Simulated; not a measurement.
SrO2: course of a relaxation

All numbers below come from DFT PBE, scalar-relativistic, plane waves, PAW. (420 eV cutoff, 10×10×10 k-mesh, Gaussian smearing of 0.02 eV, no spin polarisation)

What was changed: relaxed at 25 GPa.

Other phases may be more stable at this pressure.

Input:

```yaml
crystal:
  lattice:
    - [-1.6779360876, 1.6779360876, 3.1353758948]
    - [1.6779360876, -1.6779360876, 3.1353758948]
    - [1.6779360876, 1.6779360876, -3.1353758948]
  atoms:
    - { symbol: Sr, position: [0.0, 0.0, 0.0] }
    - { symbol: O, position: [0.3850302871, 0.3850302871, 0.0] }
    - { symbol: O, position: [0.6149697129, 0.6149697129, 0.0] }
basis:
  ecutwfc: 420
kpoints:
  mp_grid: { grid: [10, 10, 10] }
hamiltonian:
  xc: pbe
scf:
  occupations: { method: gaussian, width: 0.02 }
output:
  forces: true
  stress: true
  eigenvalues: true
relax:
  adjacent_minimum: "off"
  f_tol: 0.008
  max_steps: 50
  cell: { stress_tol: 0.08, p_target: 25.0 }
```

F is the free energy. Steps run on the plane waves of an earlier cell, but the last one, and at times one on the way, on a freshly chosen basis, so a repeated geometry can differ a little in energy. The relaxation lowers the enthalpy F + PV at the target pressure, so F itself can rise.

Steps:

```csv
step,F − F(1) (eV),largest force component (eV/Å),V (Å³/atom),P (GPa)
1,0.0000,0.787,11.770,25.31
2,0.0567,0.284,11.628,26.84
3,0.0157,0.053,11.713,25.12
4,0.0134,0.008,11.718,24.99
5,0.0139,0.001,11.717,25.00
6,0.0144,0.001,11.717,24.97
7,0.0154,0.000,11.714,25.00
8,0.0154,0.000,11.714,25.00
```

Relaxed structure:

```
CELL_PARAMETERS angstrom
-1.67754 1.67754 3.12202
1.67754 -1.67754 3.12202
1.67754 1.67754 -3.12202
ATOMIC_POSITIONS crystal
Sr 0.00000 0.00000 0.00000
O 0.38267 0.38267 0.00000
O 0.61733 0.61733 0.00000
```

The structure is tetragonal, space group I4/mmm (No. 139). Conventional cell: a = 3.355 Å, b = 3.355 Å, c = 6.244 Å, α = 90.00°, β = 90.00°, γ = 90.00°. Sr (site symmetry 4/mmm) has 10 O at 2.39 to 2.48 Å as nearest neighbours. Around O (site symmetry 4mm) lie 1 O at 1.47 Å.

The run converged. The run took about 13 core-seconds.